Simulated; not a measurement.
# LaHg: elastic constants from stress and strain

```xyz
2
Lattice="3.8979 0.0000 0.0000 0.0000 3.8979 0.0000 0.0000 0.0000 3.8979" Properties=species:S:1:pos:R:3 pbc="T T T"
La    1.9490    1.9490    1.9490
Hg    0.0000    0.0000    0.0000
```

Atoms are numbered in the order listed.

The cell is the one relaxed in the Materials Project (mp-734), not relaxed further here; entries there can be hypothetical.

Spin–orbit coupling is left out, though it moves levels of the heavy atoms by tenths of an eV or more.

The calculation used an electronic-structure code, DFT, PBE, all-electron LAPW, scalar-relativistic.

Settings: a Γ-centred 9×9×9 k mesh, Fermi–Dirac smearing of 0.05 eV, basis error target 1 meV/atom, no spin polarisation.

The unstrained cell is at 0.84 GPa. Large strains and very small stresses are left out. Each strain is applied once, with fractional coordinates held (clamped ions), and σ below is the change of stress, positive in tension. One finite strain gives stress–strain coefficients at this pressure with an error of the order of the strain times third-order constants, a few per cent for each per cent of strain. In a metal the k mesh adds noise of tens of per cent to soft shears.

Question: Estimate the stiffness probed by this change, and the stress that it gives: z strained by -1 % at fixed volume.

Answer: σzz − σxx = -0.28 GPa and εzz − εxx = -0.0150, so C11 − C12 = (σzz − σxx)/(εzz − εxx) = 18 GPa.

Question: Scaling the volume by 0.9750 and 1.0250 gives 2.27 GPa and -0.42 GPa. Combine this with the best C11 − C12 to estimate C11 and C12.

Answer: B = −ΔP/Δln V = 53.7 GPa = (C11 + 2 C12)/3; with C11 − C12 = 18.5 GPa, C11 = B + (2/3)(C11 − C12) = 66 GPa and C12 = B − (C11 − C12)/3 = 48 GPa.

Timing: 4 timed runs behind this (inputs of 2 atoms) needed 10 to 24 s of wall time each, on one thread of Arm Neoverse V2 (where recorded). Launch command of the longest: `dft run input.yaml --threads 1 --pin off --max-ram 2048MiB --backend cpu --events-out ev --progress --plain --runs-dir out`. Some hosts were shared, so the times are rough. The program was a development build.
